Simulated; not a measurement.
Input of a run:

File input:

```
crystal:
  lattice:
    - [3.244855, 0.0, 0.0]
    - [0.0, 1.4153585, 3.495632]
    - [0.0, -1.4153585, 3.495632]
  atoms:
    - { symbol: Mg, position: [0.5, 0.987118, 0.987118] }
    - { symbol: F, position: [0.5, 0.7001215, 0.7001215] }
    - { symbol: F, position: [0.0, 0.437761, 0.437761] }
hamiltonian:
  xc: { exchange: pbe, correlation: pbe, exx: { coeff: 0.1, omega: 0.2 } }
  pseudopotentials: { kind: paw }
kpoints:
  mp_grid: { grid: [4, 5, 5] }
scf:
  occupations: { method: fermi_dirac, width: 0.05 }
output:
  forces: true
  stress: true
  eigenvalues: true
```

(1) Predict the band gap on the k mesh.

(2) Predict the pressure.

(3) Estimate the largest force.

Results:

(1) 6.58 eV, indirect (least direct gap 7.07 eV).

(2) -1.4 GPa.

(3) 0.024 eV/Å.

Caveat: the k mesh is coarse (spacing up to 0.48 Å⁻¹), so the values aren't converged, least of all with exact exchange; odd divisions of the mesh miss points on the zone boundary, where band edges often lie, so the gap on the mesh can be too wide; the pressure holds a Pulay correction of +0.5 GPa for the finite cutoff; the PAW data sets come from PBE, with cores solved anew for the run's functional, which leaves a small shift of forces and pressure; the thresholds are loose for stress.

A run of the calculation behind this (3 atoms in its input) needed 10 s of wall time on 2 threads of Arm Neoverse V2, with a peak memory of 0.67 GiB. Launch command: `dft run input.yaml --threads 2 --pin off --max-ram 5632MiB --backend cpu --events-out ev --progress --plain --runs-dir out`. The host was shared with other jobs. The program was a development build.
